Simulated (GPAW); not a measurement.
Set up this calculation in GPAW 26.7.0, as an ASE script.

| Item | Value |
| --- | --- |
| Task | equation of state |
| Functional | r2SCAN |
| Potentials or basis | GPAW PAW data sets (gpaw-data 1.2.1) |
| Cutoff | 800 eV |
| Basis | pw |
| k mesh | 7 × 7 × 7 |
| Occupations | fermi-dirac, width 0.05 eV |
| Spin | no spin polarisation |
| Ranks | 4 |
| Maxiter | 150 |
| Eos scales | [0.94, 0.96, 0.98, 1.0, 1.02, 1.04, 1.06] |

The system is BiO.

```
Bi O
1.0
     1.99990    1.15464    3.12233
    -1.99990    1.15464    3.12233
     0.00000   -2.30928    3.12233
Bi O
1 1
Direct
  0.00727 0.00727 0.00727
  0.26773 0.26773 0.26773
```

The cell comes from a database or a generator and needn't be the stable form of this composition.

The input as run:

run.py

```python
from ase import Atoms
from ase.eos import EquationOfState
from ase.io import Trajectory
from ase.units import GPa
from ase.parallel import parprint
from gpaw import GPAW, PW

atoms = Atoms(['Bi', 'O'],
              cell=[[1.9998985427, 1.154641962, 3.1223286876],
                    [-1.9998985427, 1.154641962, 3.1223286876],
                    [0.0, -2.309283924, 3.1223286876]],
              scaled_positions=[[0.007272, 0.007272, 0.007272],
                                [0.267728, 0.267728, 0.267728]],
              pbc=True)

traj = Trajectory('eos.traj', 'w')
volumes, energies = [], []
for x in [0.94, 0.96, 0.98, 1.0, 1.02, 1.04, 1.06]:
    a = atoms.copy()
    a.set_cell(atoms.cell * x**(1 / 3), scale_atoms=True)
    calc = GPAW(mode=PW(800),
                xc='MGGA_X_R2SCAN+MGGA_C_R2SCAN',
                kpts={'size': (7, 7, 7), 'gamma': True},
                occupations={'name': 'fermi-dirac', 'width': 0.05},
                nbands=20,
                convergence={'density': 1e-05, 'energy': 1e-05},
                maxiter=150,
                txt=f'eos-{x:.2f}.txt')
    a.calc = calc
    energies.append(a.get_potential_energy(force_consistent=True))
    volumes.append(a.get_volume())
    p = -a.get_stress()[:3].mean() / GPa
    calc.write(f'eos-{x:.2f}.gpw')
    traj.write(a)
    parprint(f'{x:.2f} {volumes[-1]:10.4f} A^3 {energies[-1]:14.6f} eV {p:9.3f} GPa', flush=True)

v0, e0, B = EquationOfState(volumes, energies, eos='birchmurnaghan').fit()
parprint(f'V0 = {v0:.4f} A^3, E0 = {e0:.6f} eV, B0 = {B / GPa:.2f} GPa')
```

Potentials or basis: GPAW PAW data sets (gpaw-data 1.2.1), pw.

Run with:

```console
$ OMP_NUM_THREADS=1 mpirun -n 4 gpaw python run.py
```

Results of the run:

| Property | Result |
| --- | --- |
| Equilibrium volume | 21.14 Å³/atom (rough: see the caveat) |
| Bulk modulus at fixed shape and positions | 85 GPa (rough) |

Caveat: the cell was scaled at fixed shape and fractional positions, which overstates the stiffness of a crystal with free parameters, most of all of layers and chains; the PAW data sets were made with another functional, which shifts forces and pressure a little.

Run time: 2.9 min on 4 MPI ranks on Intel(R) Xeon(R) Platinum 8488C (Sapphire Rapids), on a shared host, peak memory 0.83 GiB a rank.
